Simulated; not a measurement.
Al$_{2}$O$_{3}$: how the energy converges with the cutoff

Al$_{2}$O$_{3}$, R3m, a = 3.002 Å, c = 17.300 Å. This isn't the usual stable structure of the compound. The program: r2SCAN, PAW, cutoff varied, Γ-centred 12×12×12 mesh on 5 atoms, Gaussian smearing 0.02 eV; no spin polarisation. Single points at one geometry, the cutoff alone changed; ΔE is the energy at zero smearing over the run at 850 eV (runs within 0.3 meV/atom of it are left out). The runs up to 460 eV lie under the cutoff recommended for these PAW datasets.

```
cutoff (eV)  ΔE (meV/atom)
        150       12080.70
        200        3993.03
        250        1055.42
        300         245.28
        350          49.20
        380          16.86
        460           3.14
        500           2.74
        520           2.44
        600              ?
```

**Question.** Assume ΔE falls exponentially with the cutoff, fit y = ln ΔE against x, the cutoff in eV, to the other rows, and predict the missing value.

**Answer.** y = 9.399, 8.292, 6.962, 5.502, 3.896, 2.825, 1.144, 1.008, 0.892. Means x = 345.6, y = 4.4356; Σ(Δx)² = 139222, ΣΔxΔy = -3404; the slope is their ratio. y = 12.88 − 0.02445 x, a factor of ten per 94 eV. At 600 eV this gives ΔE = 0.17 meV/atom. The run gave 1.00, a ratio of 0.17. Between neighbouring rows the decay runs from a factor of ten per 65 eV to one per 676 eV, so one exponential is only a rough guide.

Time and hardware: 12 of the runs behind this (r2SCAN single point; inputs of 5 atoms) needed 6.8 to 81 s of wall time each (median 17 s), on one thread of Intel Xeon Platinum 8488C (Sapphire Rapids). Launch command: `dft run input.yaml --threads 1 --pin off --max-ram 2560MiB --backend cpu --events-out ev --progress --plain --runs-dir out`. The hosts were shared, and the program was a development build.
